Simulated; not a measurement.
# InTe (Fm-3m): a series of runs

Aim: see how the results for InTe move with the level of theory and the settings. Levels: PBE, RPBE+D3(BJ), BLYP. Tasks: single point, relaxation of cell and atoms.

All numbers are computed with an electronic-structure code; they aren't measurements. Logs are shortened: lines on timing, memory, paths and dates and some standing lists are left out, and cuts for length are marked.

## Step 1: The crystal as given

It takes space group Fm-3m (No. 225, cubic). Conventional cell: a = 6.160 Å, b = 6.160 Å, c = 6.160 Å, α = 90.00°, β = 90.00°, γ = 90.00°. Around Te (site symmetry m-3m) lie 6 In at 3.08 Å. In (site symmetry m-3m) is surrounded by 6 Te at 3.08 Å.

## Step 2: Single point, PBE

File input.yaml:

```yaml
crystal:
  lattice:
    - [0.0, 3.08, 3.08]
    - [3.08, 0.0, 3.08]
    - [3.08, 3.08, 0.0]
  atoms:
    - { symbol: Te, position: [0.5, 0.5, 0.5] }
    - { symbol: In, position: [0.0, 0.0, 0.0] }
kpoints:
  mp_grid: { grid: [8, 8, 8] }
scf:
  occupations: { method: gaussian, width: 0.013 }
hamiltonian:
  xc: pbe
  pseudopotentials: { kind: all_electron, lapw: { basis_error: 0.001 } }
output:
  forces: true
  stress: true
  eigenvalues: true
```

Potentials or basis: all-electron LAPW, scalar-relativistic.

Started as:

```console
> dft run input.yaml --threads 1 --pin off --max-ram 3072MiB --backend cpu --events-out ev --progress --plain --runs-dir out
```

Standard output:

```text
Warning: RAYON_NUM_THREADS=1 ignored (pool sized by the plan → 1); use --threads N
LAPW: plane waves up to 7.220 Å⁻¹, error target 1.0e-3 eV per atom; small_component_spin mean_spin; In in spheres of 1.559 Å, 21 of its electrons in bands, Dirac shells []; Te in spheres of 1.521 Å, 24 of its electrons in bands, Dirac shells [] (how accurate: hamiltonian.pseudopotentials.lapw.basis_error, Limitations)
Engine: dft, aarch64-unknown-linux-gnu
Pseudopotentials: kind: all_electron
Pseudopotential: Te, LAPW, valence charge 24, lapw/all_electron/scalar/gaussian/Te, Koelling and Harmon's equation, gaussian nucleus
Pseudopotential: In, LAPW, valence charge 21, lapw/all_electron/scalar/gaussian/In, Koelling and Harmon's equation, gaussian nucleus
Functional definition: PBE
  parameter kappa = 0.804
  parameter beta = 0.06672455060314922
  exchange = pbe_x(kappa = kappa, mu = beta*pi^2/3)
  correlation = pbe_c(beta = beta)
Crystal: 2 atoms, lattice volume = 58.436 Å³
Basis set: ecut = 198.61571813383793 eV, 339 PW (Γ), exchange–correlation at level 2
Bands: 27, of which v1, the nominal top of the filled ones, is band 23 counted from 1 (22 counted from 0)
Symmetry: 48 space group operations
Space group: Fm-3m (ITA 225), of the structure as read, at distance tolerance 3.9e-5 Å
k-points: 29 of 512
Non-local potential: Te, projectors of the file, none
Non-local potential: In, projectors of the file, none
Initial density: superposition of atomic densities (chi_scale 0.1, normalization cell, long waves kept (reshape's long-wave potential 0.00 eV rms))
Initial wavefunctions: plane waves of lowest kinetic energy (no species holds an atomic orbital)
Functional: x = pbe(κ = 0.804, μ = 0.2195149727645171), c = pbe(β = 0.06672455060314922)
iter 1 solved again at ethr=3.91e-4 eV; its pass at ethr=1.00e-1 eV (dr2=1.76e-1 eV) is discarded
SCF iter   1: F=—  HF=-344930.939950 eV  |F-HF|=—  |Δ(HF+E_count)|=         —  Δρ=1.26e-2  dr2=1.76e-1  ethr=3.91e-4  ⟨swp⟩=2.8  Hψ=5066  notcnv=0
preconditioner: auto → LDOS  [insulator: Δε(μ)=0.083 eV  Ē_g=14.072 eV  σ=0.013 eV  W_gap=0.79  n_scr=14 (ndim 8)  ℏωp=21.2 eV  f_vac=0.022  D(μ)=5.85/eV (n_scr^D=64)  ε∞_Penn≈3.3  β→1.0]
SCF iter   2: F=—  HF=-344930.920687 eV  |F-HF|=—  |Δ(HF+E_count)|=   1.93e-2  Δρ=8.39e-3  dr2=9.93e-2  ethr=3.91e-4  ⟨swp⟩=2.0  Hψ=2407  notcnv=0
SCF iter   3: F=—  HF=-344930.915377 eV  |F-HF|=—  |Δ(HF+E_count)|=   5.31e-3  Δρ=5.75e-3  dr2=4.63e-2  ethr=2.21e-4  ⟨swp⟩=2.0  Hψ=2407  notcnv=0
SCF iter   4: F=—  HF=-344930.886330 eV  |F-HF|=—  |Δ(HF+E_count)|=   2.90e-2  Δρ=3.64e-3  dr2=1.68e-2  ethr=1.03e-4  ⟨swp⟩=2.3  Hψ=2419  notcnv=0
iter 5 solved again at ethr=1.85e-6 eV; its pass at ethr=3.73e-5 eV (dr2=8.30e-4 eV) is discarded
SCF iter   5: F=—  HF=-344930.880701 eV  |F-HF|=—  |Δ(HF+E_count)|=   5.63e-3  Δρ=8.78e-4  dr2=8.30e-4  ethr=1.85e-6  ⟨swp⟩=2.0  Hψ=4023  notcnv=0
SCF iter   6: F=—  HF=-344930.880443 eV  |F-HF|=—  |Δ(HF+E_count)|=   2.58e-4  Δρ=4.09e-4  dr2=1.73e-4  ethr=1.84e-6  ⟨swp⟩=2.0  Hψ=2318  notcnv=0
SCF iter   7: F=—  HF=-344930.880483 eV  |F-HF|=—  |Δ(HF+E_count)|=   3.98e-5  Δρ=1.29e-4  dr2=1.63e-5  ethr=3.85e-7  ⟨swp⟩=3.0  Hψ=2446  notcnv=0
SCF iter   8: F=—  HF=-344930.880491 eV  |F-HF|=—  |Δ(HF+E_count)|=   8.29e-6  Δρ=1.82e-5  dr2=1.31e-7  ethr=3.62e-8  ⟨swp⟩=3.0  Hψ=2407  notcnv=0
SCF iter   9: F=-344930.880492 eV  HF=-344930.880492 eV  |F-HF|=6.23e-9  |Δ(HF+E_count)|=   2.93e-7  Δρ=2.69e-6  dr2=2.66e-9  ethr=2.91e-10  ⟨swp⟩=3.0  Hψ=2413  notcnv=0
SCF 1 converged in 9 iterations: F = -344930.880492 eV  dr2 = 2.66e-9
SCF converged after 9 iterations
Free energy (F): -344930.880492 eV
Harris-Foulkes:  -344930.880492 eV  (|F-HF|=6.23e-9)
Internal energy: -344930.879870 eV  (E = F + TS)
E sigma→0 (E₀):  -344930.880181 eV
Entropy (-TS):   -0.000621 eV (-0.311 meV/atom)
Fermi energy:    12.682897 eV
--- Per-component energies (eV) ---
  E_band       = -1652.891301
  E_kinetic    = 363245.475157
  E_xc         = -9144.866874
  E_electrostatic = -699031.488154  (all electrons and nuclei)
  E_smearing   = -0.000621  (= −TS)
  E_closure    = 0.000000  (closes the sum)
  E_atoms      = -344924.661949  (free atoms, spherical and without spin; not in F)
  Σ components = -344930.880492   (vs F -344930.880492, Δ=0.00e0)
  Basis errors (estimates in eV, not in F): energy 3.4e-4 per atom: plane waves 3.2e-4 (1.8e-4 summed), levels above the bands 0.0e0, relativity 1.8e-8, radial functions 2.0e-5, core shells 4.5e-9; eigenvalues (radial functions only) 1.7e-6; not estimated: angular momenta, meshes, grids; target (lapw.basis_error) 1.0e-3; muffin-tin radii In 1.559 Å, Te 1.521 Å
--- Forces (eV/Å), atoms counted from 1 ---
  atom   1  Te     0.00000000    -0.00000000    -0.00000000
  atom   2  In     0.00000000    -0.00000000    -0.00000000
  max |Σ_I F_I| component: 6.66e-31 eV/Å
--- Stress (GPa, compression-positive) ---
        3.057169      -0.000000       0.000000
       -0.000000       3.057169      -0.000000
        0.000000      -0.000000       3.057169
  P = ⅓ Tr σ = 3.0572 GPa (30.572 kbar)
--- Band table (eV; the first three rows and the last of 29) ---
  k-point 0: bands = ["-147.1089", "-103.0841", "-97.1480", "-97.1480", "-97.1480", "-61.5684", "-61.5684", "-61.5684", "-24.4833", "-24.4833", "-24.4801", "-24.4801", "-24.4801", "-2.1739", "-2.1739", "-2.1522", "-2.1522", "-2.1522", "-0.0789", "10.3376", "10.9126", "10.9126", "10.9126", "17.8710", "17.8710", "17.8710", "18.1138"]
  k-point 1: bands = ["-147.1089", "-103.0841", "-97.1480", "-97.1480", "-97.1480", "-61.5684", "-61.5684", "-61.5684", "-24.4832", "-24.4832", "-24.4800", "-24.4800", "-24.4800", "-2.1782", "-2.1782", "-2.1522", "-2.1488", "-2.1488", "0.0502", "8.9135", "10.9328", "10.9328", "12.1522", "16.8279", "16.9604", "16.9604", "18.2236"]
  k-point 2: bands = ["-147.1089", "-103.0841", "-97.1480", "-97.1480", "-97.1480", "-61.5684", "-61.5684", "-61.5684", "-24.4831", "-24.4831", "-24.4799", "-24.4796", "-24.4796", "-2.1899", "-2.1899", "-2.1527", "-2.1392", "-2.1392", "0.4064", "7.3189", "11.0015", "11.0015", "13.1430", "15.7260", "15.7337", "15.7337", "18.5896"]
  k-point 28: bands = ["-147.1089", "-103.0841", "-97.1480", "-97.1480", "-97.1480", "-61.5684", "-61.5684", "-61.5684", "-24.4835", "-24.4827", "-24.4795", "-24.4795", "-24.4784", "-2.3147", "-2.1833", "-2.1422", "-2.1422", "-2.1100", "1.6975", "7.0516", "8.1057", "8.1057", "12.8784", "15.1353", "17.8656", "17.8656", "20.7021"]
```

Run time: 10 s. Hardware: 1 thread of Arm Neoverse V1, shared host; peak memory 0.31 GiB.

What came out:

```yaml
Free_energy: -344930.8805 eV
Pressure: 3.1 GPa
Band_gap_on_the_k_mesh: none (metal or under the smearing width)
```

Spin-orbit coupling is left out, which matters for the levels of Te.

## Step 3: Relaxation of cell and atoms, RPBE+D3(BJ)

Changes to input.yaml since step 2:

```diff
@@ -11,5 +11,6 @@
 scf:
-  occupations: { method: gaussian, width: 0.013 }
+  occupations: { method: fermi_dirac, width: 0.05 }
 hamiltonian:
-  xc: pbe
+  xc: rpbe
+  dispersion: d3bj
   pseudopotentials: { kind: all_electron, lapw: { basis_error: 0.001 } }
@@ -18,2 +19,5 @@
   stress: true
-  eigenvalues: true
+relax:
+  f_tol: 0.01
+  max_steps: 60
+  cell: {}
```

Potentials or basis: all-electron LAPW, scalar-relativistic.

Started as:

```console
> dft run input.yaml --threads 1 --pin off --max-ram 3072MiB --backend cpu --events-out ev --progress --plain --runs-dir out
```

Run time: 37 s. Hardware: 1 thread of Arm Neoverse V1, shared host; peak memory 0.34 GiB.

It converged, with:

```yaml
Free_energy: -344952.4297 eV
Relaxed_volume: 23.96 Å³/atom
Relaxed_cell: a = 4.077 Å, b = 4.077 Å, c = 4.077 Å, α = 60.00°, β = 60.00°, γ = 60.00°
Space_group_after_relaxing_to_0.05_Å: Fm-3m (No. 225)
Energy_gained_by_relaxing: 207.5 meV/atom
Ionic_steps: 6
Pressure_after_relaxing: 0.0 GPa
```

Step by step:
```tsv
step	energy change (eV)	largest force (eV/Å)	volume (Å³)
1	0.0000	0.0000	58.44
2	-0.3880	0.0000	50.30
3	-0.4112	0.0000	47.11
4	-0.4149	0.0000	48.04
5	-0.4150	0.0000	47.93
6	-0.4150	0.0000	47.93
```

Final structure:
```
CELL_PARAMETERS angstrom
0.00000 2.88303 2.88303
2.88303 0.00000 2.88303
2.88303 2.88303 0.00000
ATOMIC_POSITIONS crystal
Te 0.50000 0.50000 0.50000
In 0.00000 0.00000 0.00000
```

Caveat: the volume moved by over 15 %; the volume moved by -18 % from the deposited cell, more than functionals usually miss. The run has no spin-orbit coupling, so splittings on Te are missing.

## Step 4: Relaxation of cell and atoms, BLYP

Changes to input.yaml since step 3:

```diff
@@ -13,4 +13,3 @@
 hamiltonian:
-  xc: rpbe
-  dispersion: d3bj
+  xc: blyp
   pseudopotentials: { kind: all_electron, lapw: { basis_error: 0.001 } }
@@ -20,3 +19,3 @@
 relax:
-  f_tol: 0.01
+  f_tol: 0.02
   max_steps: 60
```

Potentials or basis: all-electron LAPW, scalar-relativistic.

Started as:

```console
> dft run input.yaml --threads 1 --pin off --max-ram 3072MiB --backend cpu --events-out ev --progress --plain --runs-dir out
```

Standard output:

```text
Warning: RAYON_NUM_THREADS=1 ignored (pool sized by the plan → 1); use --threads N
The last accepted step is kept in <dir> (removed where the run ends without a failure and the disk answers)
LAPW: plane waves up to 7.518 Å⁻¹, error target 1.0e-3 eV per atom; small_component_spin mean_spin; In in spheres of 1.510 Å, 21 of its electrons in bands, Dirac shells []; Te in spheres of 1.478 Å, 24 of its electrons in bands, Dirac shells [] (how accurate: hamiltonian.pseudopotentials.lapw.basis_error, Limitations)
Engine: dft, aarch64-unknown-linux-gnu
Pseudopotentials: kind: all_electron
Pseudopotential: Te, LAPW, valence charge 24, lapw/all_electron/scalar/gaussian/Te, Koelling and Harmon's equation, gaussian nucleus
Pseudopotential: In, LAPW, valence charge 21, lapw/all_electron/scalar/gaussian/In, Koelling and Harmon's equation, gaussian nucleus
Functional definition: BLYP
  parameter beta = 0.0042
  parameter a = 0.04918
  parameter b = 0.132
  parameter c = 0.2533
  parameter d = 0.349
  exchange = b88_x(beta = beta)
  correlation = lyp_c(a = a, b = b, c = c, d = d)
Crystal: 2 atoms, lattice volume = 58.436 Å³
Basis set: ecut = 215.36150939557618 eV, 411 PW (Γ), exchange–correlation at level 2
Bands: 27, of which v1, the nominal top of the filled ones, is band 23 counted from 1 (22 counted from 0)
Symmetry: 48 space group operations
Space group: Fm-3m (ITA 225), of the structure as read, at distance tolerance 3.9e-5 Å
k-points: 29 of 512
Non-local potential: Te, projectors of the file, none
Non-local potential: In, projectors of the file, none
Initial density: superposition of atomic densities (chi_scale 0.1, normalization cell, long waves kept (reshape's long-wave potential 0.00 eV rms))
Initial wavefunctions: plane waves of lowest kinetic energy (no species holds an atomic orbital)
Functional: x = b88, c = lyp
[... 42 lines left out ...]
preconditioner: auto → LDOS  [metal: Δε(μ)=0.081 eV  Ē_g=13.876 eV  σ=0.050 eV  W_gap=0.38  n_scr=14 (ndim 8)  ℏωp=19.5 eV  f_vac=0.092  D(μ)=1.55/eV (n_scr^D=14)  β→1.0]
SCF iter   2: F=—  HF=-344964.207192 eV  |F-HF|=—  |Δ(HF+E_count)|=   8.75e-7  Δρ=2.06e-5  dr2=7.67e-7  ethr=9.37e-9  ⟨swp⟩=2.0  Hψ=2317  notcnv=0
iter 3 solved again at ethr=2.22e-12 eV; its pass at ethr=1.70e-9 eV (dr2=1.00e-9 eV) is discarded
SCF iter   3: F=-344964.207192 eV  HF=-344964.207192 eV  |F-HF|=1.94e-8  |Δ(HF+E_count)|=   2.22e-7  Δρ=1.40e-6  dr2=9.93e-10  ethr=2.22e-12  ⟨swp⟩=2.9  Hψ=4019  notcnv=0
SCF 4 converged in 3 iterations: F = -344964.207192 eV  dr2 = 9.93e-10
relax step   4: F+E_penalty+E_count = -344964.20719159 eV  Δ(F+E_penalty+E_count) = -1.615e-4 eV  max|allowed force component| = 1.438e-31 eV/Å  Δτ_max = 0.0000 Å  P = +0.006 GPa  Ω = 68.619 Å³  (3 SCF iters, accepted)
iter 1 solved again at ethr=2.17e-12 eV; its pass at ethr=1.00e-1 eV (dr2=9.78e-10 eV) is discarded
SCF iter   1: F=—  HF=-344964.207189 eV  |F-HF|=—  |Δ(HF+E_count)|=         —  Δρ=1.31e-6  dr2=9.89e-10  ethr=2.68e-12 (applied; sched 2.17e-12)  ⟨swp⟩=5.2  Hψ=4182  notcnv=0
preconditioner: auto → LDOS  [metal: Δε(μ)=0.081 eV  Ē_g=13.877 eV  σ=0.050 eV  W_gap=0.38  n_scr=14 (ndim 8)  ℏωp=19.5 eV  f_vac=0.092  D(μ)=1.55/eV (n_scr^D=14)  β→1.0]
SCF iter   2: F=-344964.207190 eV  HF=-344964.207190 eV  |F-HF|=2.27e-8  |Δ(HF+E_count)|=   6.60e-7  Δρ=2.80e-7  dr2=9.89e-11  ethr=3.04e-12 (applied; sched 2.17e-12)  ⟨swp⟩=3.0  Hψ=2600  notcnv=0
SCF 5 converged in 2 iterations: F = -344964.207190 eV  dr2 = 9.89e-11
relax step   5: F+E_penalty+E_count = -344964.20718985 eV  Δ(F+E_penalty+E_count) = +1.741e-6 eV  max|allowed force component| = 3.164e-31 eV/Å  Δτ_max = 0.0000 Å  P = +0.006 GPa  Ω = 68.619 Å³  stress off target by 5.64e-3 GPa  SCF on the basis re-selected at this cell (its energy is not comparable with the rows above)  (2 SCF iters)
basis re-selected at this cell: Δ(F+E_penalty+E_count) = +1.741e-6 eV, ΔP = +0.000 GPa vs the last step (what re-selecting the basis moved, after the strain that the cell walked since its last selection, with what the two solves' SCF thresholds leave and, on support functions, any second-order correction that the steps lacked; it is no measure of the basis error at this ecutwfc). This SCF's stress stands 5.64e-3 GPa from its target on what of the cell is left free (relax.cell.stress_tol is 5.00e-2 GPa) and its largest allowed force component is 3.16e-31 eV/Å (relax.f_tol is 2.00e-2 eV/Å): within both
SCF converged after 2 iterations
Free energy (F): -344964.207190 eV
Harris-Foulkes:  -344964.207190 eV  (|F-HF|=2.27e-8)
Internal energy: -344964.194728 eV  (E = F + TS)
E sigma→0 (E₀):  -344964.200959 eV
Entropy (-TS):   -0.012462 eV (-6.231 meV/atom)
Fermi energy:    10.161227 eV
--- Per-component energies (eV) ---
  E_band       = -1739.795206
  E_kinetic    = 363296.132741
  E_xc         = -9176.813914
  E_electrostatic = -699083.513555  (all electrons and nuclei)
  E_smearing   = -0.012462  (= −TS)
  E_closure    = 0.000000  (closes the sum)
  E_atoms      = -344959.183622  (free atoms, spherical and without spin; not in F)
  Σ components = -344964.207190   (vs F -344964.207190, Δ=0.00e0)
  Basis errors (estimates in eV, not in F): energy 3.6e-4 per atom: plane waves 3.5e-4 (1.9e-4 summed), levels above the bands 1.4e-46, relativity 2.3e-7, radial functions 6.9e-6, core shells 2.2e-9; eigenvalues (radial functions only) 3.2e-7; not estimated: angular momenta, meshes, grids; target (lapw.basis_error) 1.0e-3; muffin-tin radii In 1.593 Å, Te 1.559 Å
--- Forces (eV/Å), atoms counted from 1 ---
  atom   1  Te     0.00000000    -0.00000000     0.00000000
  atom   2  In    -0.00000000     0.00000000     0.00000000
  max |Σ_I F_I| component: 6.16e-31 eV/Å
--- Stress (GPa, compression-positive) ---
        0.005640      -0.000000      -0.000000
       -0.000000       0.005640      -0.000000
       -0.000000      -0.000000       0.005640
  P = ⅓ Tr σ = 0.0056 GPa (0.056 kbar)
--- Relaxed structure (4 steps of the walk, 4 accepted, 1 SCFs on fresh bases) ---
  F+E_penalty+E_count = -344964.20718985 eV   max|allowed force component| = 3.164e-31 eV/Å   (the final SCF, on the basis selected at the relaxed cell)
  cell:  # Å, volume = 68.6191 Å³
    - [-1.0127051915379985e-33, 3.2494133139093297, 3.2494133139093297]
    - [3.2494133139093297, -1.4650136212425036e-33, 3.2494133139093297]
    - [3.2494133139093297, 3.2494133139093297, -7.452923215960012e-34]
  atoms:
    - { symbol: Te, position: [0.5, 0.5, 0.5] }
    - { symbol: In, position: [8.467630302034396e-36, -7.816274124955527e-36, -1.4329835895747024e-35] }
```

It took 28 s on 1 thread of Arm Neoverse V1, shared host; peak memory 0.33 GiB.

What came out:

- Free energy: -344964.2072 eV
- Relaxed volume: 34.31 Å³/atom
- Relaxed cell: a = 4.595 Å, b = 4.595 Å, c = 4.595 Å, α = 60.00°, β = 60.00°, γ = 60.00°
- Space group after relaxing (to 0.05 Å): Fm-3m (No. 225)
- Energy gained by relaxing: 94.6 meV/atom
- Ionic steps: 5
- Pressure after relaxing: 0.0 GPa

Step by step:
| step | energy change (eV) | largest force (eV/Å) | volume (Å³) |
| --- | --- | --- | --- |
| 1 | 0.0000 | 0.0000 | 58.44 |
| 2 | -0.1872 | 0.0000 | 67.41 |
| 3 | -0.1890 | 0.0000 | 68.28 |
| 4 | -0.1892 | 0.0000 | 68.62 |
| 5 | -0.1892 | 0.0000 | 68.62 |

Final structure:
```xyz
2
Lattice="0.0000 3.2494 3.2494 3.2494 0.0000 3.2494 3.2494 3.2494 0.0000" Properties=species:S:1:pos:R:3 pbc="T T T"
Te    3.2494    3.2494    3.2494
In    0.0000    0.0000    0.0000
```

Caveat: the volume moved by over 15 %; the volume moved by +17 % from the deposited cell, more than functionals usually miss. Zero-point motion and thermal expansion aren't in these numbers.

## Step 5: Overview

```csv
task,level,cell,cutoff (eV),smearing,pressure (GPa),relaxed volume (Å³/atom)
single point,PBE,as given,199,gaussian 0.013 eV,3.1,-
relaxation of cell and atoms,RPBE+D3(BJ),relaxed,-,fermi-dirac 0.05 eV,0.0,23.96
relaxation of cell and atoms,BLYP,relaxed,-,fermi-dirac 0.05 eV,0.0,34.31
```

Alike in all rows: potentials or basis all-electron LAPW, scalar-relativistic; no spin polarisation; k mesh 8 × 8 × 8; basis error allowed 0.001 eV/atom.

Caveats: the volume moved by over 15 % (some runs); the volume moved by -18 % from the deposited cell, more than functionals usually miss (some runs); the volume moved by +17 % from the deposited cell, more than functionals usually miss (some runs).

Compare energies only between runs with the same functional and basis.
